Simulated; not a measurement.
Run this with the program, Python API and show what comes out.

Input file `srin2te4.cif`:
```cif
data_SrIn2Te4
_cell_length_a 6.717054
_cell_length_b 6.717054
_cell_length_c 11.634000
_cell_angle_alpha 90.00000
_cell_angle_beta 90.00000
_cell_angle_gamma 119.77386
_symmetry_space_group_name_H-M 'P 1'
_symmetry_Int_Tables_number 1
loop_
_symmetry_equiv_pos_as_xyz
'x, y, z'
loop_
_atom_site_label
_atom_site_type_symbol
_atom_site_fract_x
_atom_site_fract_y
_atom_site_fract_z
Sr1 Sr    0.500000    0.500000    0.250000
Sr2 Sr    0.500000    0.500000    0.750000
In3 In    0.763300    0.231900    0.000000
In4 In    0.236700    0.768100    0.000000
In5 In    0.231900    0.763300    0.500000
In6 In    0.768100    0.236700    0.500000
Te7 Te    0.794500    0.657700    0.000000
Te8 Te    0.205500    0.342300    0.000000
Te9 Te    0.657700    0.794500    0.500000
Te10 Te    0.342300    0.205500    0.500000
Te11 Te    0.000000    0.500000    0.316400
Te12 Te    0.500000    0.000000    0.183600
Te13 Te    0.000000    0.500000    0.683600
Te14 Te    0.500000    0.000000    0.816400
```

`srin2te4.py`:
```python
import dft as az
from ase.io import read


def main() -> None:
    atoms = read("srin2te4.cif")
    system = az.Crystal.from_ase(atoms)

    base = (
        system.calculation()
        .functional("lda")
        .scf(max_iterations=150, lower_state_search="off")
        .kpoints(mesh=(3, 3, 2), center="gamma")
        .basis(380, density_ratio=6)
        .occupations("Fixed")
        .accuracy("high")
    )
    session = base.session()
    print("features:", ", ".join(session.active_features))
    print("SCF threshold (eV):", session.dr2_threshold)
    planned = session.plan(dry_run=True)
    told = planned.describe()
    for name in ("ecut_ev", "ecutrho_ev", "n_bands", "nominal_top_band", "n_pw_range", "fft_dense", "fft_smooth", "n_sym_ops", "cell_volume_ang3"):
        print(f"{name:18s} {told[name]}")
    for notice in planned.prep()["deck_notices"]:
        print("resolved:", notice["kind"])


if __name__ == "__main__":
    main()
```

```console
$ python srin2te4.py
DeckWarning: basis.ecutwfc = 380 eV is below the records' recommended 420 eV, and the density's cutoff is lower with it unless basis.ecutrho_ratio is high enough to keep the records' density cutoff: compare with a run at a higher cutoff
features: AnyPaw, Paw, LdaXc, StepOccupations
SCF threshold (eV): 1e-07
ecut_ev            380.0
ecutrho_ev         2280.0
n_bands            120
nominal_top_band   100
n_pw_range         [7642, 7753]
fft_dense          [64, 64, 108]
fft_smooth         [45, 45, 75]
n_sym_ops          8
cell_volume_ang3   455.61971690132384
resolved: cutoff_below_recommended
resolved: n_bands_auto_derived
resolved: mixing_algorithm_auto_resolved
```
(Warnings from the package without file and line.)

 Fixed occupations are right only where the crystal has a gap.

The run behind this (14 atoms in its input) took 1.1 s on one thread of Arm Neoverse V2. The host was shared, so the time is rough. The program was a development build.
